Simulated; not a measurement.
LuAs:

```
CELL_PARAMETERS angstrom
0.00000 2.83819 2.83819
2.83819 0.00000 2.83819
2.83819 2.83819 0.00000
ATOMIC_POSITIONS crystal
Lu 0.50000 0.50000 0.50000
As 0.00000 0.00000 0.00000
```

The cell is a database's computed one.

Program: an electronic-structure code. Alike in all runs: task band structure; cell as given; cutoff (eV) 244; smearing fermi-dirac 0.05 eV; basis error allowed 0.001 eV/atom.

Question: Order these runs on this cell by their pressure, lowest first.
A. level BLYP; potentials or basis all-electron LAPW, scalar-relativistic; spin off; k mesh 8 × 8 × 8
B. level LDA; potentials or basis all-electron LAPW, scalar-relativistic; spin off; k mesh 8 × 8 × 8
C. level revPBE; potentials or basis all-electron LAPW, scalar-relativistic; spin off; k mesh 8 × 8 × 8
D. level PBEsol; potentials or basis all-electron LAPW, relativistic spinors; spin SOC, no magnetisation; k mesh 6 × 6 × 6

Answer: B (-5.5 GPa), D (-3.1 GPa), C (2.6 GPa), A (4.7 GPa).

Caveats: the k mesh is thin for a metal, which can move the energy by tens of meV per atom (some runs).

Runs at the PBE level aren't shown here.

Timing: 4 timed runs behind this (inputs of 2 atoms) took 16 to 87 s of wall time each, on one thread of Arm Neoverse V1 or Intel Xeon Platinum 8259CL (Skylake/Cascade Lake). For example: revPBE band structure, 16 s; PBEsol band structure with spin-orbit coupling, 87 s. This isn't a like-for-like benchmark. The hosts were shared, and the program was a development build.
